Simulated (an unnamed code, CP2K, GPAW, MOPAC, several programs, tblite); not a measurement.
**Si3NiP4: cheap methods against density-functional theory**

Aim: run Si3NiP4 through methods of unlike cost and see what each gets, and at what price.

Program: MOPAC, tblite, CP2K, the unnamed code, GPAW (versions at each run). Level of theory: no spin polarisation, static lattice; gaps from single points on the cell relaxed beforehand with r²SCAN. These are calculated values, not measurements.

## 1. The structure to begin with

The structure is tetragonal, space group I-42m (No. 121). The conventional cell has a = 5.170 Å, b = 5.170 Å, c = 10.368 Å, α = 90.00°, β = 90.00°, γ = 90.00°. Around Si (site symmetry -4) lie 4 P at 2.28 Å. Si (site symmetry -42m) is surrounded by 4 P at 2.26 Å. Around Ni (site symmetry -42m) lie 4 P at 2.15 Å. P (site symmetry m) has 1 Ni at 2.15 Å and 3 Si at 2.26 to 2.28 Å as nearest neighbours.

Coordinates:

```
Si Ni P
1.0
    -2.58478    2.58478    5.18403
     2.58478   -2.58478    5.18403
     2.58478    2.58478   -5.18403
Si Ni P
3 1 4
Direct
  0.25000 0.75000 0.50000
  0.50000 0.50000 0.00000
  0.75000 0.25000 0.50000
  0.00000 0.00000 0.00000
  0.64024 0.64024 0.51760
  0.12264 0.12264 0.48240
  0.87736 0.35976 0.00000
  0.35976 0.87736 0.00000
```

The structure type (database structure) is imposed and need not be the compound's stable one.

**Question.** The methods are PM7, GFN1-xTB (tblite), GFN2-xTB (tblite), PBE/DZVP, PBE/SZV, coarse PBE, GLLB-SC, PBE, r2SCAN. What gap does r2SCAN give on this cell, and which other methods (full PBE left aside) come nearest to r2SCAN and farthest in gap, volume and bulk modulus?

| quantity | value |
| --- | --- |
| r2SCAN | gap 0.44 eV, 17.32 Å³/atom, B₀ 116 GPa |
| gap: nearest and farthest of the other methods | GFN1-xTB (tblite) (+0.09 eV), PM7 (+3.21 eV) |
| volume: nearest and farthest of the other methods | PBE/DZVP (+2.2 %), GFN2-xTB (tblite) (+5.3 %) |
| bulk modulus: nearest and farthest of the other methods | GFN1-xTB (tblite) (-7 %), GFN2-xTB (tblite) (-16 %) |

In words: Among the 7 methods compared for the gap (full PBE left aside), GFN1-xTB (tblite) is nearest to r2SCAN and PM7 farthest. For the volume, of the 4 methods compared (full PBE left aside), PBE/DZVP comes nearest to r2SCAN and GFN2-xTB (tblite) is farthest. For the bulk modulus, of the 4 methods compared (full PBE left aside), GFN1-xTB (tblite) comes nearest to r2SCAN and GFN2-xTB (tblite) is farthest. A minimal basis or a coarse cutoff and mesh shifts results by its own error, so closeness to r2SCAN can be chance. Cluster runs see only the k-points that fold onto the zone centre, so their gaps can miss the band edges. GLLB-SC is compared with its derivative discontinuity added. No volume is given for PM7, PBE/SZV, which can hide a larger miss. Overlaps count as a gap of zero in the misses; they are PBE/SZV -0.10 eV. CPU times: 1.7 s (coarse PBE), r2SCAN (21 s). PBE/SZV disagrees with r2SCAN even on whether there is a gap. r2SCAN is a yardstick, not the truth: it usually gives gaps below the measured ones.

Hardware for the timed runs behind this: 1 to 2 threads of AMD EPYC 9R45 (Zen 5). The hosts were shared, and the unnamed code was a development build.
